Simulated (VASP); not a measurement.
# CuI: a run that fails (GW0, energies updated in G on PBE)

CuI, F-43m (no. 216), 2 atoms in the cell. PBE, GW; PAW potentials I_GW, Cu_GW (PBE set).

INCAR.step1:
```
SYSTEM = CuI
ALGO = Normal ; EDIFF = 1E-8
ENCUT = 500 ; GGA = PE
ISMEAR = 0 ; LASPH = .TRUE.
LCHARG = .FALSE. ; LREAL = .FALSE.
LWAVE = .TRUE. ; NELM = 150
PREC = Accurate ; SIGMA = 0.05
```

INCAR.step2, as INCAR.step1 but for:
```
- ALGO = Normal
- NELM = 150
+ ALGO = Exact
+ ISTART = 1
+ LOPTICS = .TRUE.
+ NBANDS = 156
+ NELM = 1
```

INCAR.step3:
```
SYSTEM = CuI
ALGO = EVGW0 ; ENCUT = 500
ENCUTGW = 130 ; GGA = PE
ISMEAR = 0 ; ISTART = 1
LASPH = .TRUE. ; LCHARG = .FALSE.
LREAL = .FALSE. ; LWAVE = .FALSE.
NBANDS = 156 ; NBANDSGW = 17
NCORE = 2 ; NELMGW = 4
NOMEGA = 96 ; OMEGAMAX = 20
PREC = Accurate ; PRECFOCK = Fast
SIGMA = 0.05
```

KPOINTS:
```
k-points
0
Gamma
  2 2 2
```

POSCAR:
```
CuI
1.0
    0.0000000000      3.0315000000      3.0315000000
    3.0315000000      0.0000000000      3.0315000000
    3.0315000000      3.0315000000      0.0000000000
I Cu
1 1
Direct
    0.0000000000      0.0000000000      0.0000000000
    0.7500000000      0.7500000000      0.7500000000
```

Commands (each step's output is kept before the next begins):
```
cat potpaw_PBE.64/I_GW/POTCAR potpaw_PBE.64/Cu_GW/POTCAR > POTCAR
cp INCAR.step1 INCAR
mpirun -np 4 vasp_std > vasp.out
cp INCAR.step2 INCAR
mpirun -np 4 vasp_std > vasp.out
cp INCAR.step3 INCAR
mpirun -np 4 vasp_std > vasp.out
```

VASP's last message:
```
VASP internal routines have requested a change of the k-point set. Unfortunately, this is only possible if NPAR=number of nodes. Please remove the tag NPAR from the INCAR file and restart the calculation
```

## What went wrong?

Cause: band groups (NCORE) in a GW step. The GW routines change the set of k points, which VASP can't do with NCORE above 1.

Changes that mend it:
```
(step 3)
- NCORE = 2
```
